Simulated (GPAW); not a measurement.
Ag2O:

```
Ag O
1.0
     4.71800    0.00000    0.00000
     0.00000    4.71800    0.00000
     0.00000    0.00000    4.71800
Ag O
4 2
Direct
  0.75000 0.25000 0.75000
  0.75000 0.75000 0.25000
  0.25000 0.75000 0.75000
  0.25000 0.25000 0.25000
  0.50000 0.50000 0.50000
  0.00000 0.00000 0.00000
```

* Program: GPAW 26.7.0
* Task: relaxation of cell and atoms
* Functional: revPBE
* Potentials or basis: the program's PAW data sets (release 1.2.1) made for this functional
* Cutoff: 800 eV
* Basis: pw
* k mesh: 5 × 5 × 5
* Occupations: fermi-dirac, width 0.05 eV
* Spin: no spin polarisation

At the start: pressure 7.8 GPa; volume 17.50 Å³/atom.

Q: How do energy, volume and symmetry change on relaxing?

A: Over 4 steps the energy falls by 40.5 meV/atom and the volume is 19.29 Å³/atom (+10.2 %); space group Pn-3m (No. 224, to 0.05 Å).

Step by step:
```csv
step,energy change (eV),largest force (eV/Å),pressure (GPa),volume (Å³)
1,0.0000,0.0000,7.79,105.02
2,-0.0302,0.0000,7.20,105.66
3,-0.2390,0.0000,0.80,114.48
4,-0.2429,0.0000,0.11,115.74
```

Final structure:
```
Ag O
1.0
     4.87331    0.00000    0.00000
     0.00000    4.87331    0.00000
     0.00000    0.00000    4.87331
Ag O
4 2
Direct
  0.75000 0.25000 0.75000
  0.75000 0.75000 0.25000
  0.25000 0.75000 0.75000
  0.25000 0.25000 0.25000
  0.50000 0.50000 0.50000
  0.00000 0.00000 0.00000
```

Caveat: the real-space grid changes only in steps as the cell moves.

Run time: the revPBE cell relaxation behind this (6 atoms in its input) took 3.6 min (wall time) on one thread of Arm Neoverse V2. The host was shared with other jobs, which can slow a run.
